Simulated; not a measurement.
**ScAl$_{3}$: symmetry broken, then relaxed**

Computed with an electronic-structure code, DFT PBE, scalar-relativistic, plane waves, PAW. Settings: plane waves to 420 eV, k-mesh 8×8×8 (Γ-centred), Gaussian smearing 0.15 eV. No spin polarisation. Energies are free energies at this smearing, counted from the undisturbed cell; pressure is positive in compression.

The undisturbed cell (relaxed at this level; it needn't be the usual structure):

```
Sc Al
1.0
     4.10533    0.00000    0.00000
     0.00000    4.10533    0.00000
     0.00000    0.00000    4.10533
Sc Al
1 3
Direct
  0.00000 0.00000 0.00000
  0.50000 0.00000 0.50000
  0.00000 0.50000 0.50000
  0.50000 0.50000 0.00000
```

The atoms are displaced (Å, in the unstrained cell):

| atom | ux | uy | uz |
| --- | --- | --- | --- |
| Sc1 | -0.011 | 0.000 | -0.003 |
| Al2 | 0.008 | -0.001 | -0.001 |
| Al3 | 0.004 | -0.011 | 0.011 |
| Al4 | -0.001 | 0.011 | -0.007 |

The cell is strained by (-0.0610, 0.0725, -0.0115, -0.1506, 0.0466, -0.0269) (xx, yy, zz, yz, xz, xy; engineering shear). The atoms are then relaxed in that fixed cell.

How much of the energy do the atoms recover?

The disturbance cost 125.9 meV/atom, and 125.3 meV/atom remain in the strained cell. The final space group reads P-1 (tolerance 0.05 Å).

Final structure:

```
CELL_PARAMETERS angstrom
3.85501 -0.05526 0.09560
-0.05526 4.40278 -0.30914
0.09560 -0.30914 4.05819
ATOMIC_POSITIONS crystal
Sc 0.00004 0.00003 0.00004
Al 0.50002 0.99994 0.50001
Al 0.99994 0.49997 0.49997
Al 0.50000 0.50006 0.99998
```

The relaxation, step by step (energy from the first step):

```
step  ΔE (meV/atom) largest force component (eV/Å) pressure (GPa)
   1            0.0                           0.147             n/a
   2           -0.1                           0.192             n/a
   3           -0.6                           0.002             n/a
   4           -0.6                           0.002             n/a
```

Cost: 3 runs of about 1.6 core-minutes in all, on Arm Neoverse V2 (shared hosts).